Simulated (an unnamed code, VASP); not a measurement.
# Cross-check of ScCo between VASP and the unnamed code

Aim: how closely do two programs agree when they are given the same cell, functional and k mesh? The cell is taken from a series of runs on this material, whose earlier steps may have relaxed, scaled, displaced or heated it; both programs get it as it stands.

Method: plane waves, with VASP 6.6.1 beside it; LDA, in the unnamed code.

### 1. Set-up

Symmetry: Pm-3m, No. 221, cubic system. The conventional cell has a = 3.145 Å, b = 3.145 Å, c = 3.145 Å, α = 90.00°, β = 90.00°, γ = 90.00°. Sc has 8 Co at 2.72 Å nearest. Nearest to Co lie 8 Sc at 2.72 Å. Farther neighbours are not listed.

### 2. VASP: single point, LDA

A single point takes one fixed geometry, so differences don't come from the geometry; what else differs is listed under the comparison.

Lines of VASP's logs that name or quote its potential files are left out.

INCAR reads:

```
SYSTEM = ScCo
PREC     = Accurate       ! precision mode
ENCUT    = 520            ! plane-wave cutoff, eV
EDIFF    = 1E-6           ! SCF threshold, eV
ISMEAR   = -1             ! smearing method
SIGMA    = 0.1            ! smearing width, eV
LREAL    = .False.        ! projectors in reciprocal space
LASPH    = .True.         ! aspherical terms in the spheres
NELM     = 150            ! most SCF steps
ALGO     = Normal         ! electronic algorithm
ISIF     = 2              ! what is computed and relaxed
LWAVE    = .False.        ! write WAVECAR
LCHARG   = .False.        ! write CHGCAR
ISPIN    = 2              ! spin polarisation
MAGMOM   = 0 0.167        ! initial moments
LORBIT   = 11             ! projections on sites
NUPDOWN  = 0.167          ! fixed moment
LMAXMIX  = 4              ! l up to which the mixer works
NBANDS   = 21             ! bands
```

POSCAR reads:

```
ScCo
1.0
    3.1450000000      0.0000000000      0.0000000000
    0.0000000000      3.1450000000      0.0000000000
    0.0000000000      0.0000000000      3.1450000000
Sc Co
1 1
Direct
    0.5000000000      0.5000000000      0.5000000000
    0.0000000000      0.0000000000      0.0000000000
```

KPOINTS reads:

```
regular mesh
0
Gamma
  7 7 7
  0 0 0
```

The projector-augmented-wave data sets are Sc_sv and Co (LDA family, release 64).

Started as:

```
$ mpirun -np 1 vasp_std > vasp.out
```

Numbers of over 12 decimals in the logs are rounded to 6 here.

The program printed:

```text
[banner, memory and clock lines left out]
POSCAR found type information on POSCAR ScCo
 POSCAR found :  2 types and       2 ions
 LDA part: xc-table for (Slater(with rela. corr.)+CA(PZ))
 , standard interpolation
 POSCAR, INCAR and KPOINTS ok, starting setup
 FFT: planning ... GRIDC
 FFT: planning ... GRID_SOFT
 FFT: planning ... GRID
 WAVECAR not read
 entering main loop
N       E                     dE             d eps       ncg     rms          rms(c)
DAV:   1     0.176961811046E+03    0.17696E+03   -0.89313E+03  1720   0.111E+03
DAV:   2    -0.104931696725E+02   -0.18745E+03   -0.17974E+03  1688   0.323E+02
DAV:   3    -0.171790656228E+02   -0.66859E+01   -0.65388E+01  2172   0.826E+01
DAV:   4    -0.172967869979E+02   -0.11772E+00   -0.11762E+00  2216   0.916E+00
DAV:   5    -0.173025897711E+02   -0.58028E-02   -0.58024E-02  2348   0.187E+00    0.124E+01
DAV:   6    -0.193571083480E+02   -0.20545E+01   -0.24322E+01  1970   0.475E+01    0.166E+01
DAV:   7    -0.157849214121E+02    0.35722E+01   -0.10807E+01  2178   0.351E+01    0.436E+00
DAV:   8    -0.156135815056E+02    0.17134E+00   -0.50208E-01  2634   0.660E+00    0.968E-01
DAV:   9    -0.156080695152E+02    0.55120E-02   -0.36549E-02  2924   0.162E+00    0.830E-01
DAV:  10    -0.156027887311E+02    0.52808E-02   -0.26879E-02  2481   0.164E+00    0.188E-01
DAV:  11    -0.156026946248E+02    0.94106E-04   -0.38934E-04  2529   0.168E-01    0.100E-01
DAV:  12    -0.156026552649E+02    0.39360E-04   -0.11677E-04  2948   0.107E-01    0.194E-02
DAV:  13    -0.156026545913E+02    0.67350E-06   -0.45541E-06  2236   0.183E-02
   1 F= -.15602655E+02 E0= -.15585337E+02  d E =-.346352E-01  mag=     0.1670
```

OUTCAR, selected parts (step 2):

```text
 ion  position               nearest neighbor table
   1  0.500  0.500  0.500-   2 2.72   2 2.72   2 2.72   2 2.72   2 2.72   2 2.72   2 2.72   2 2.72

   2  0.000  0.000  0.000-   1 2.72   1 2.72   1 2.72   1 2.72   1 2.72   1 2.72   1 2.72   1 2.72

The overall configuration has the point symmetry O_h .

----------------------------------------------------------------------------------------

  volume of cell :      31.1073

  direct lattice vectors                    reciprocal lattice vectors
     3.145000000  0.000000000  0.000000000     0.317965024  0.000000000  0.000000000
     0.000000000  3.145000000  0.000000000     0.000000000  0.317965024  0.000000000
     0.000000000  0.000000000  3.145000000     0.000000000  0.000000000  0.317965024

 Following reciprocal coordinates:
            Coordinates               Weight
  0.000000  0.000000  0.000000      1.000000
  0.142857  0.000000  0.000000      6.000000
  0.285714  0.000000  0.000000      6.000000
  0.428571  0.000000  0.000000      6.000000
  0.142857  0.142857  0.000000     12.000000
  0.285714  0.142857  0.000000     24.000000
  0.428571  0.142857  0.000000     24.000000
  0.285714  0.285714  0.000000     12.000000
  0.428571  0.285714  0.000000     24.000000
  0.428571  0.428571  0.000000     12.000000
  0.142857  0.142857  0.142857      8.000000
  0.285714  0.142857  0.142857     24.000000
  0.428571  0.142857  0.142857     24.000000
  0.285714  0.285714  0.142857     24.000000
  0.428571  0.285714  0.142857     48.000000
  0.428571  0.428571  0.142857     24.000000
[...]
18      15.2827      0.00000
     19      22.4930      0.00000
     20      22.4930      0.00000
     21      24.4589      0.00000

 k-point    12 :       0.2857    0.1429    0.1429
  band No.  band energies     occupation
      1     -42.0350      1.00000
      2     -21.1057      1.00000
      3     -20.9498      1.00000
      4     -20.9450      1.00000
      5       1.7426      1.00000
      6       4.2943      1.00000
      7       4.3099      1.00000
      8       5.2162      0.99973
      9       5.2168      0.99973
     10       5.4646      0.99681
     11       7.7264      0.00000
     12       7.8263      0.00000
     13       8.7680      0.00000
     14       8.8834      0.00000
     15       9.9047      0.00000
     16      12.7771      0.00000
     17      16.2463      0.00000
     18      16.2906      0.00000
     19      21.3854      0.00000
     20      22.3162      0.00000
     21      23.8982      0.00000

 k-point    13 :       0.4286    0.1429    0.1429
  band No.  band energies     occupation
      1     -42.0229      1.00000
      2     -21.2183      1.00000
      3     -20.9375      1.00000
      4     -20.9351      1.00000
      5       2.9295      1.00000
      6       4.0698      1.00000
      7       4.5936      1.00000
      8       5.0942      0.99992
      9       5.3340      0.99913
     10       5.4433      0.99742
     11       6.7613      0.00073
     12       7.7036      0.00000
     13       8.1445      0.00000
     14       9.3089      0.00000
     15      10.0439      0.00000
     16      11.7174      0.00000
     17      17.6498      0.00000
     18      17.6883      0.00000
     19      19.9748      0.00000
     20      20.3020      0.00000
     21      23.7360      0.00000

 k-point    14 :       0.2857    0.2857    0.1429
  band No.  band energies     occupation
      1     -42.0204      1.00000
      2     -21.0934      1.00000
      3     -21.0802      1.00000
      4     -20.9333      1.00000
      5       2.4904      1.00000
      6       4.2600      1.00000
      7       4.7721      1.00000
      8       5.0220      0.99996
      9       5.0935      0.99992
     10       5.1817      0.99981
     11       7.6690      0.00000
     12       7.8844      0.00000
     13       8.5587      0.00000
     14       9.2803      0.00000
     15       9.7044      0.00000
     16      13.0340      0.00000
     17      14.8578      0.00000
     18      17.0310      0.00000
     19      19.5751      0.00000
     20      22.0929      0.00000
     21      23.0087      0.00000

------------------------ aborting loop because EDIFF is reached ----------------------------------------

  FORCE on cell =-STRESS in cart. coord.  units (eV):
  Direction    XX          YY          ZZ          XY          YZ          ZX
  --------------------------------------------------------------------------------------
  augment   180.70771   180.70771   180.70771    -0.00000    -0.00000     0.00000
  -------------------------------------------------------------------------------------
  Total       -2.3503677     -2.3503677     -2.3503677     -0.0000000      0.0000000      0.0000000
  in kB     -121.0554778   -121.0554778   -121.0554778     -0.0000000      0.0000000      0.0000000
  external PRESSURE =    -121.0554778 kB  Pullay stress =       0.0000000 kB

 VOLUME and BASIS-vectors are now :
 -----------------------------------------------------------------------------
  energy-cutoff  :      520.00
  volume of cell :       31.11
      direct lattice vectors                 reciprocal lattice vectors
     3.145000000  0.000000000  0.000000000     0.317965024  0.000000000  0.000000000
     0.000000000  3.145000000  0.000000000     0.000000000  0.317965024  0.000000000
     0.000000000  0.000000000  3.145000000     0.000000000  0.000000000  0.317965024

 POSITION                                       TOTAL-FORCE (eV/Angst)
 -----------------------------------------------------------------------------------
      1.57250      1.57250      1.57250         0.000000      0.000000      0.000000
      0.00000      0.00000      0.00000         0.000000      0.000000      0.000000
 -----------------------------------------------------------------------------------
    total drift:                                0.000000      0.000000     -0.000000

  FREE ENERGIE OF THE ION-ELECTRON SYSTEM (eV)
  ---------------------------------------------------
  free  energy   TOTEN  =       -15.6026545913 eV

  energy  without entropy=      -15.5680194368  energy(sigma->0) =      -15.58533701

 total charge
# of ion       s       p       d       tot
------------------------------------------
    1        2.284   6.180   1.115   9.579
    2        0.489   0.313   7.391   8.194
--------------------------------------------------
tot          2.773   6.493   8.506  17.772

 magnetization (x)
# of ion       s       p       d       tot
------------------------------------------
    1       -0.002  -0.001  -0.024  -0.027
    2        0.007  -0.001   0.196   0.202
--------------------------------------------------
tot          0.005  -0.002   0.173   0.175

[... 6 further parts left out ...]
```

The run ends at a pressure of -12.11 GPa.

### 3. The unnamed code: single point, LDA

The unnamed code runs on its default PAW (the set named soft_2) files.

The same cell, functional (in two slightly different forms), mesh and smearing now go to the unnamed code.

input.yaml reads:

```yaml
crystal:
  lattice:
    - [3.145, 0.0, 0.0]
    - [0.0, 3.145, 0.0]
    - [0.0, 0.0, 3.145]
  atoms:
    - { symbol: Sc, position: [0.5, 0.5, 0.5] }
    - { symbol: Co, position: [0.0, 0.0, 0.0], spin: 0.167 }
magnetization:
  spin_polarized: true
  initial_magnetization: 0.167
  spin_locking: { lock_magnetization: hard }
kpoints:
  mp_grid: { grid: [7, 7, 7] }
hamiltonian:
  xc: lda
scf:
  occupations: { method: fermi_dirac, width: 0.1 }
  max_iter: 120
  convergence: { dr2_threshold: 1.0e-08 }
basis:
  ecutwfc: 420.0
```

Started as:

```
$ dft run input.yaml --threads 1 --pin off --max-ram 2048MiB --backend cpu --events-out ev --progress --plain --runs-dir out
```

The program printed:

```text
Engine: dft, aarch64-unknown-linux-gnu
Pseudopotentials: kind: paw
Pseudopotential: Sc, paw, valence charge 11, recommended cutoff 420 eV (normal), Sc.paw
Pseudopotential: Co, paw, valence charge 17, recommended cutoff 420 eV (normal), Co.paw
Functional definition: SPW92
  exchange = slater_x
  correlation = pw_c
Crystal: 2 atoms, lattice volume = 31.107 Å³
Basis set: ecut = 420 eV, 619 PW (Γ)
Bands: 19, of which v1, the nominal top of the filled ones, is band 14 counted from 1 (13 counted from 0)
Symmetry: 48 space group operations
Space group: Pm-3m (ITA 221), of the structure as read, at distance tolerance 3.1e-5 Å
Magnetic group: BNS 221.92 (UNI 1594), of the structure as read, at distance tolerance 3.1e-5 Å
k-points: 20 of 343
Non-local potential: Sc, projectors of the file, l = 0: 3, l = 1: 2, l = 2: 3, l = 3: 1
Non-local potential: Co, projectors of the file, l = 0: 3, l = 1: 2, l = 2: 3, l = 3: 1
PAW form: soft (Blöchl's): semilocal exchange-correlation on the pseudo side does not see the compensation charge
PAW frozen core: Sc, regenerated for the run's functional, and the local potential with it (the file was generated under x = pbe(κ = 0.804, μ = 0.219515), c = pbe(β = 0.066725))
PAW frozen core: Co, regenerated for the run's functional, and the local potential with it (the file was generated under x = pbe(κ = 0.804, μ = 0.219515), c = pbe(β = 0.066725))
PAW one-centre angular grid: Sc, 590 points (default); XC on 64 Gauss nodes
PAW one-centre angular grid: Co, 590 points (default); XC on 64 Gauss nodes
Initial density: superposition of atomic densities (chi_scale 0.1, normalization cell)
Starting moments: Σ|m| = 0.167 μB on 1 of 2 sites
Initial wavefunctions: pseudopotential atomic-orbital guess
Functional: x = slater, c = lda
iter 1 solved again at ethr=2.90e-3 eV; its pass at ethr=3.10e-3 eV (dr2=8.12e-1 eV) is discarded
SCF iter   1: F=—  HF=-7151.683393 eV  |F-HF|=—  |Δ(HF+E_count)|=         —  Δρ=4.20e-2 (↑3.20e-2 ↓4.20e-2)  dr2=8.12e-1  dr2_m=1.08e-2  M=0.167 μB ∫|m|=0.262 μB  β_m=0.30  ethr=2.90e-3  ⟨swp⟩=1.0  Hψ=3989  notcnv=0
preconditioner: auto → none  [metal: Δε(μ)=0.096 eV  Ē_g=12.692 eV  σ=0.100 eV  W_gap=0.23  n_scr=6 (ndim 8)  ℏωp=28.2 eV  f_vac=0.000  D(μ)=1.28/eV (n_scr^D=6)  sad-step TF]
SCF iter   2: F=—  HF=-7151.465544 eV  |F-HF|=—  |Δ(HF+E_count)|=   2.18e-1  Δρ=2.09e-2 (↑2.09e-2 ↓1.83e-2)  dr2=4.70e-1  dr2_m=6.72e-3  M=0.167 μB ∫|m|=0.266 μB  β_m=0.33  ethr=2.90e-3  ⟨swp⟩=2.0  Hψ=1161  notcnv=0
SCF iter   3: F=—  HF=-7152.019558 eV  |F-HF|=—  |Δ(HF+E_count)|=   5.54e-1  Δρ=1.43e-2 (↑8.65e-3 ↓1.43e-2)  dr2=5.52e-2  dr2_m=4.21e-3  M=0.167 μB ∫|m|=0.276 μB  β_m=0.37  ethr=1.68e-3  ⟨swp⟩=2.5  Hψ=1421  notcnv=0
SCF iter   4: F=—  HF=-7152.302011 eV  |F-HF|=—  |Δ(HF+E_count)|=   2.82e-1  Δρ=9.56e-3 (↑9.56e-3 ↓6.44e-3)  dr2=7.51e-2  dr2_m=1.30e-3  M=0.167 μB ∫|m|=0.285 μB  β_m=0.56  ethr=1.97e-4  ⟨swp⟩=2.0  Hψ=1199  notcnv=0
SCF iter   5: F=—  HF=-7152.470767 eV  |F-HF|=—  |Δ(HF+E_count)|=   1.69e-1  Δρ=7.64e-3 (↑7.64e-3 ↓7.25e-3)  dr2=5.82e-2  dr2_m=3.92e-5  M=0.167 μB ∫|m|=0.281 μB  β_m=0.75  ethr=1.97e-4  ⟨swp⟩=2.0  Hψ=1202  notcnv=0
SCF iter   6: F=—  HF=-7152.504291 eV  |F-HF|=—  |Δ(HF+E_count)|=   3.35e-2  Δρ=1.71e-3 (↑1.57e-3 ↓1.71e-3)  dr2=3.52e-3  dr2_m=2.78e-6  M=0.167 μB ∫|m|=0.277 μB  β_m=0.88  ethr=1.97e-4  ⟨swp⟩=2.0  Hψ=1312  notcnv=0
SCF iter   7: F=—  HF=-7152.506805 eV  |F-HF|=—  |Δ(HF+E_count)|=   2.51e-3  Δρ=3.82e-4 (↑2.38e-4 ↓3.82e-4)  dr2=1.35e-4  dr2_m=1.65e-6  M=0.167 μB ∫|m|=0.275 μB  β_m=0.94  ethr=1.26e-5  ⟨swp⟩=1.9  Hψ=1023  notcnv=0
SCF iter   8: F=—  HF=-7152.506863 eV  |F-HF|=—  |Δ(HF+E_count)|=   5.85e-5  Δρ=8.28e-5 (↑3.74e-5 ↓8.28e-5)  dr2=2.06e-6  dr2_m=2.40e-7  M=0.167 μB ∫|m|=0.273 μB  β_m=0.97  ethr=4.82e-7  ⟨swp⟩=2.0  Hψ=1011  notcnv=0
SCF iter   9: F=—  HF=-7152.506863 eV  |F-HF|=—  |Δ(HF+E_count)|=   1.99e-7  Δρ=3.96e-5 (↑6.51e-6 ↓3.96e-5)  dr2=4.14e-7  dr2_m=1.41e-7  M=0.167 μB ∫|m|=0.273 μB  β_m=0.98  ethr=7.35e-9  ⟨swp⟩=2.1  Hψ=1280  notcnv=0
SCF iter  10: F=—  HF=-7152.506863 eV  |F-HF|=—  |Δ(HF+E_count)|=   3.68e-8  Δρ=1.89e-5 (↑7.20e-6 ↓1.89e-5)  dr2=2.49e-7  dr2_m=1.27e-8  M=0.167 μB ∫|m|=0.273 μB  β_m=0.85  ethr=1.48e-9  ⟨swp⟩=2.0  Hψ=1014  notcnv=0
SCF iter  11: F=—  HF=-7152.506863 eV  |F-HF|=—  |Δ(HF+E_count)|=   5.81e-8  Δρ=6.13e-6 (↑1.88e-6 ↓6.13e-6)  dr2=2.38e-8  dr2_m=2.05e-9  M=0.167 μB ∫|m|=0.273 μB  β_m=0.88  ethr=8.90e-10  ⟨swp⟩=2.0  Hψ=926  notcnv=0
SCF iter  12: F=—  HF=-7152.506863 eV  |F-HF|=—  |Δ(HF+E_count)|=   3.16e-9  Δρ=8.65e-7 (↑8.65e-7 ↓3.54e-7)  dr2=1.96e-10  dr2_m=2.48e-11  M=0.167 μB ∫|m|=0.273 μB  β_m=0.88  ethr=8.49e-11  ⟨swp⟩=2.0  Hψ=971  notcnv=0
SCF iter  13: F=-7152.506863 eV  HF=-7152.506863 eV  |F-HF|=1.91e-11  |Δ(HF+E_count)|=  6.37e-12  Δρ=1.74e-7 (↑7.01e-8 ↓1.74e-7)  dr2=2.20e-11  dr2_m=1.34e-12  M=0.167 μB ∫|m|=0.273 μB  ethr=1.00e-12  ⟨swp⟩=1.0  Hψ=1907  notcnv=0
SCF 1 converged in 13 iterations: F = -7152.506863 eV  dr2 = 2.20e-11
  greatest PAW one-centre occupation: 1.001 electrons in one spin orbital (limit 2), on the Co atom at site 1 (counted from 0), in its partial waves of l = 1
SCF converged after 13 iterations
Stability checked in part: among states of this total moment the steps that led to this state did not find it unstable. No probe was made; neither looks for a lower state of another moment (fixed_total_moment; see scf.lower_state_search)
Magnetization: 0.1670 μB (14.0835 up, 13.9165 down)
Absolute magnetization: 0.2728 μB (∫|ρ↑−ρ↓|, with the PAW one-centre terms)
Spin contamination: 0.0072 ħ² per cell (⟨S²⟩ above its minimum at these occupations)
Per-site moments (μB) at R_I (Å): [(-0.029584, 1.123506), (0.219195, 1.123506)]
Free energy (F): -7152.506863 eV
Harris-Foulkes:  -7152.506863 eV  (|F-HF|=1.91e-11)
Internal energy: -7152.471918 eV  (E = F + TS)
E sigma→0 (E₀):  -7152.489390 eV
Entropy (-TS):   -0.034946 eV (-17.473 meV/atom)
Fermi energy:    13.450318 (↑ 13.602538, ↓ 13.298097) eV
--- Per-component energies (eV) ---
  E_band       = -434.271318
  E_kinetic    = 718.767576
  E_local      = -4131.616725  (includes V_loc(G=0)·N_el)
  E_nonlocal   = 547.236973
  E_hartree    = 1688.148218
  E_xc         = -261.119539
  E_vxc        = -333.663741  (∫ρ·V_xc dr)
  E_paw        = -2364.883176  (= ΣΔE_a)
  E_vpaw       = -611.292156  (= ΣTr[D̂ρ^β])
  E_aug_tail   = 0.000029  (compensation charges beyond the density's cutoff)
  E_ewald      = -3349.728448
  E_core_change = 0.723173  (= ΣΔE_core)
  E_smearing   = -0.034946  (= −TS)
  E_closure    = 0.000000  (closes the sum)
  Σ components = -7152.506863   (vs F -7152.506863, Δ=0.00e0)
```

The job ended after 4.3 s (1 thread of Arm Neoverse N1, shared host; peak memory 0.29 GiB).

The column dr2 measures how far the density is from self-consistency, as an energy; F and HF (Harris–Foulkes) agree once it is small.

### 4. Comparison

Known differences besides the potentials themselves: the two LDA forms differ slightly; the data sets hold 28 valence electrons in the unnamed code (on its default PAW (the set named soft_2) files) and 20 in VASP; the cutoff is 420 eV in the unnamed code and 520 eV in VASP; VASP's log shows a relativistic correction to its local exchange, the unnamed code's none; site moments are counted in spheres of each program's own size. Total energies have different zeros and are not compared.

Compared:

| quantity | unnamed code | VASP | difference |
| --- | --- | --- | --- |
| total moment, fixed by the input (μB) | 0.17 | 0.17 | 0.00 |
| moment on Co2 (μB) | 0.22 | 0.20 | +0.02 |

### 5. Results

* difference in moment on Co2 (single point, LDA): 0.017 μB

In words: The difference in moment on Co2 is 0.017 μB (single point, LDA). The data sets hold unlike numbers of valence electrons (28 in the unnamed code and 20 in VASP), so part of the differences may come from the potentials. How closely two codes agree says nothing of how well the functional describes the real material.

[Lines on the potential files, build, host, timing and source positions are cut from VASP's logs without a mark.]

[Logs are printed without paths, hosts, clocks, repeated set-up lines and the standing remarks that a program may print on its own settings, such as how far it seeks lower states.]

[Hosts, paths, dates, database ids (printed as entryN), source tags and the programs' standing remarks are cut or masked in the printed files.]

[VASP runs that did not converge can be left out without a line of their own.]
